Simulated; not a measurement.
The cell is COD entry 9008640, as deposited and not checked against the literature; nothing was relaxed.

An input for GdSe: DFT, PBE, all-electron LAPW, non-relativistic.

Command: `dft run input.yaml --threads 1 --pin off --max-ram 3072MiB --backend cpu --events-out ev --progress --plain --runs-dir out` The run took about 140 s on 1 thread of a shared machine.

```yaml
crystal:
  lattice:
    - [0.0, 2.8855, 2.8855]
    - [2.8855, 0.0, 2.8855]
    - [2.8855, 2.8855, 0.0]
  atoms:
    - { symbol: Gd, position: [0.0, 0.0, 0.0], spin: 7.0 }
    - { symbol: Se, position: [0.5, 0.5, 0.5] }
magnetization:
  spin_polarized: true
kpoints:
  mp_grid: { grid: [12, 12, 12] }
  band_path:
    path:
      - [0.0, 0.0, 0.0]
      - [0.5, 0.0, 0.5]
      - [0.625, 0.25, 0.625]
      - [0.375, 0.375, 0.75]
      - [0.0, 0.0, 0.0]
      - [0.5, 0.5, 0.5]
      - [0.5, 0.25, 0.75]
      - [0.5, 0.0, 0.5]
    npoints: 5
scf:
  occupations: { method: fermi_dirac, width: 0.05 }
hamiltonian:
  xc: pbe
  pseudopotentials:
    kind: all_electron
    lapw: { basis_error: 0.00025 }
    relativity: none
output:
  forces: true
  stress: true
  eigenvalues: true
```

Set-up and iterations as logged by the program (the results part is left out, to be predicted):

```
LAPW: plane waves up to 8.339 Å⁻¹, error target 2.5e-4 eV per atom; Se in spheres of 1.357 Å, 24 of its electrons in bands, Dirac shells []; Gd in spheres of 1.529 Å, 36 of its electrons in bands, Dirac shells []
Engine: dft
Pseudopotentials: kind: all_electron
Pseudopotential: Gd, LAPW, valence charge 36, Schrödinger's equation, point nucleus
Pseudopotential: Se, LAPW, valence charge 24, Schrödinger's equation, point nucleus
Functional definition: PBE
  parameter kappa = 0.804
  parameter beta = 0.06672455060314922
  exchange = pbe_x(kappa = kappa, mu = beta*pi^2/3)
  correlation = pbe_c(beta = beta)
Crystal: 2 atoms, lattice volume = 48.050 Å³
Basis set: ecut = 264.9413711525281 eV, 459 PW (Γ), exchange–correlation at level 2
Bands: 41, of which v1, the nominal top of the filled ones, is band 30 counted from 1 (29 counted from 0)
Symmetry: 48 space group operations
Space group: Fm-3m (ITA 225), of the structure as read, at distance tolerance 3.6e-5 Å
Magnetic group: BNS 225.116 (UNI 1618), of the structure as read, at distance tolerance 3.6e-5 Å
k-points: 72 of 1728
Non-local potential: Gd, projectors of the file, none
Non-local potential: Se, projectors of the file, none
Initial density: superposition of atomic densities (chi_scale 0.1, normalization cell, long waves kept (reshape's long-wave potential 0.00 eV rms))
Starting moments: Σ|m| = 7 μB on 1 of 2 sites
Initial wavefunctions: plane waves of lowest kinetic energy (no species holds an atomic orbital)
Functional: x = pbe(κ = 0.804, μ = 0.2195149727645171), c = pbe(β = 0.06672455060314922)
iter 1 solved again at ethr=3.06e-4 eV; its pass at ethr=1.00e-1 eV (dr2=1.84e-1 eV) is discarded
SCF iter   1: F=—  HF=-359875.493086 eV  |F-HF|=—  |Δ(HF+E_count)|=         —  Δρ=9.15e-3 (↑7.87e-3 ↓9.15e-3)  dr2=1.84e-1  dr2_m=7.27e-3  β_m=0.30  ethr=3.06e-4  ⟨swp⟩=2.9  Hψ=36357  notcnv=0
Mixer restart at iter 1: flushing history
SCF iter   2: F=—  HF=-359875.661614 eV  |F-HF|=—  |Δ(HF+E_count)|=   1.69e-1  Δρ=7.23e-3 (↑7.23e-3 ↓7.20e-3)  dr2=1.77e-1  dr2_m=1.96e-3  β_m=0.36  ethr=3.06e-4  ⟨swp⟩=2.5  Hψ=18897  notcnv=0
SCF iter   3: F=—  HF=-359875.887950 eV  |F-HF|=—  |Δ(HF+E_count)|=   2.26e-1  Δρ=6.11e-3 (↑6.06e-3 ↓6.11e-3)  dr2=1.07e-1  dr2_m=3.28e-3  β_m=0.33  ethr=2.96e-4  ⟨swp⟩=2.5  Hψ=17692  notcnv=0
SCF iter   4: F=—  HF=-359876.271068 eV  |F-HF|=—  |Δ(HF+E_count)|=   3.83e-1  Δρ=4.72e-3 (↑4.27e-3 ↓4.72e-3)  dr2=4.71e-2  dr2_m=2.99e-3  β_m=0.18  ethr=1.79e-4  ⟨swp⟩=2.5  Hψ=17104  notcnv=0
SCF iter   5: F=—  HF=-359876.484225 eV  |F-HF|=—  |Δ(HF+E_count)|=   2.13e-1  Δρ=3.59e-3 (↑3.59e-3 ↓3.50e-3)  dr2=3.84e-2  dr2_m=9.47e-4  β_m=0.53  ethr=7.85e-5  ⟨swp⟩=2.6  Hψ=18712  notcnv=0
iter 6 solved again at ethr=4.68e-6 eV; its pass at ethr=6.39e-5 eV (dr2=2.81e-3 eV) is discarded
SCF iter   6: F=—  HF=-359876.756926 eV  |F-HF|=—  |Δ(HF+E_count)|=   2.73e-1  Δρ=1.33e-3 (↑1.33e-3 ↓9.38e-4)  dr2=2.84e-3  dr2_m=2.75e-4  β_m=0.69  ethr=4.68e-6  ⟨swp⟩=2.0  Hψ=30333  notcnv=0
SCF iter   7: F=—  HF=-359876.761686 eV  |F-HF|=—  |Δ(HF+E_count)|=         —  Δρ=7.74e-4 (↑7.74e-4 ↓7.03e-4)  dr2=1.80e-3  dr2_m=4.02e-5  β_m=0.84  ethr=4.68e-6  ⟨swp⟩=2.0  Hψ=17408  notcnv=0
the basis was enlarged: its passes take 3.8 MiB over the memory plan, 2 of 2 planned eigensolver slots
SCF iter   8: F=—  HF=-359876.767523 eV  |F-HF|=—  |Δ(HF+E_count)|=   5.84e-3  Δρ=4.15e-4 (↑3.12e-4 ↓4.15e-4)  dr2=4.57e-4  dr2_m=1.11e-5  β_m=0.89  ethr=2.99e-6  ⟨swp⟩=2.2  Hψ=17396  notcnv=0
SCF iter   9: F=—  HF=-359876.768991 eV  |F-HF|=—  |Δ(HF+E_count)|=   1.47e-3  Δρ=1.54e-4 (↑8.48e-5 ↓1.54e-4)  dr2=2.59e-5  dr2_m=2.26e-6  β_m=0.94  ethr=7.62e-7  ⟨swp⟩=2.9  Hψ=17775  notcnv=0
SCF iter  10: F=—  HF=-359876.769513 eV  |F-HF|=—  |Δ(HF+E_count)|=   5.23e-4  Δρ=1.42e-4 (↑1.26e-4 ↓1.42e-4)  dr2=6.71e-5  dr2_m=3.04e-7  β_m=0.85  ethr=4.31e-8  ⟨swp⟩=3.0  Hψ=17972  notcnv=0
SCF iter  11: F=—  HF=-359876.769488 eV  |F-HF|=—  |Δ(HF+E_count)|=   2.58e-5  Δρ=7.32e-5 (↑5.11e-5 ↓7.32e-5)  dr2=1.38e-5  dr2_m=1.53e-7  β_m=0.88  ethr=4.31e-8  ⟨swp⟩=2.5  Hψ=17386  notcnv=0
SCF iter  12: F=—  HF=-359876.769489 eV  |F-HF|=—  |Δ(HF+E_count)|=   1.33e-6  Δρ=3.38e-5 (↑3.38e-5 ↓2.97e-5)  dr2=4.33e-6  dr2_m=4.16e-9  β_m=0.94  ethr=2.30e-8  ⟨swp⟩=2.0  Hψ=17298  notcnv=0
SCF iter  13: F=—  HF=-359876.769493 eV  |F-HF|=—  |Δ(HF+E_count)|=   4.46e-6  Δρ=1.75e-5 (↑1.75e-5 ↓1.69e-5)  dr2=1.06e-6  dr2_m=4.89e-9  β_m=0.91  ethr=7.22e-9  ⟨swp⟩=2.0  Hψ=17301  notcnv=0
SCF iter  14: F=—  HF=-359876.769493 eV  |F-HF|=—  |Δ(HF+E_count)|=   5.59e-7  Δρ=5.73e-6 (↑5.66e-6 ↓5.73e-6)  dr2=1.07e-7  dr2_m=8.11e-10  β_m=0.96  ethr=1.77e-9  ⟨swp⟩=2.0  Hψ=17293  notcnv=0
SCF iter  15: F=—  HF=-359876.769493 eV  |F-HF|=—  |Δ(HF+E_count)|=   4.79e-7  Δρ=1.95e-6 (↑1.95e-6 ↓1.82e-6)  dr2=1.19e-8  dr2_m=6.29e-11  β_m=0.90  ethr=1.79e-10  ⟨swp⟩=2.6  Hψ=17470  notcnv=0
iter 16 did not close the SCF: its close was put off for a basis of augmented plane waves that was refined there (scf_convergence_deferred on its scf_iter line)
SCF iter  16: F=-359876.769493 eV  HF=-359876.769493 eV  |F-HF|=4.56e-8  |Δ(HF+E_count)|=   2.85e-8  Δρ=2.02e-6 (↑1.12e-6 ↓2.02e-6)  dr2=5.41e-9  dr2_m=4.64e-10  β_m=0.78  ethr=1.98e-11  ⟨swp⟩=2.1  Hψ=17305  notcnv=0
SCF iter  17: F=—  HF=-359876.769500 eV  |F-HF|=—  |Δ(HF+E_count)|=         —  Δρ=4.67e-7 (↑3.78e-7 ↓4.67e-7)  dr2=6.92e-10  dr2_m=1.59e-12  β_m=0.78  ethr=9.02e-12  ⟨swp⟩=2.0  Hψ=17292  notcnv=0
the basis was enlarged: its passes take 4.7 MiB over the memory plan, 2 of 2 planned eigensolver slots
SCF iter  18: F=-359876.769500 eV  HF=-359876.769500 eV  |F-HF|=7.57e-10  |Δ(HF+E_count)|=   2.78e-8  Δρ=4.42e-7 (↑1.88e-7 ↓4.42e-7)  dr2=2.69e-10  dr2_m=2.31e-11  ethr=8.19e-12 (applied; sched 1.15e-12)  ⟨swp⟩=2.0  Hψ=17292  notcnv=0
```

Where the f shell is localised, expect the real compound to differ from this run without U.

What pressure will this run report?

12.39 GPa (positive in compression).

What moment will the cell end with?

6.32 μB.

Is there a band gap?

none: bands cross the Fermi level, a metal.
